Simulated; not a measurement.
**HfRu: how the free axis answers a strain**

HfRu, Pm-3m, a = 3.209 Å. The structure is a COD entry; whether it is the stable form wasn't checked. The program: PBEsol, PAW, 420 eV, Γ-centred 16×16×16 mesh on 2 atoms, Gaussian smearing 0.10 eV; no spin polarisation. Series: biaxial strain in the a-b plane, c and atoms relaxed; x is the strain in per cent. y is the change of c in per cent of 3.209 Å.

| x (%) | y (%) |
| --- | --- |
| -3.0 | 2.12 |
| -2.0 | 1.31 |
| -1.0 | 0.61 |
| 0.0 | 0.00 |
| 1.0 | ? |
| 2.0 | -1.13 |
| 3.0 | -1.63 |

Task: Fit y = c1 x + c2 x² to the other rows, say what c1 measures, and predict the missing y.

Result: Least squares on the rows shown. y = −0.6190 x + 0.02626 x². With no stress along c, c1 = −2C12/C11 = -0.619. With a term in x³ added, the coefficient of x becomes -0.5930, 4 % less, which shows how far this figure hangs on the form. At x = 1.0 the fit asked for gives -0.59 %. The run gave -0.59 %, the same to the digits shown.

Spin–orbit coupling is left out, which can shift energies with elements as heavy as these.

Wall time of the runs with 2 atoms in the input, where recorded: PBEsol single point, 7.7 s; PBEsol cell relaxation (6 runs), 83 s to 1.7 min each. They ran on one thread of Arm Neoverse V1. This isn't a like-for-like benchmark. The hosts were shared with other jobs. The program was a development build.
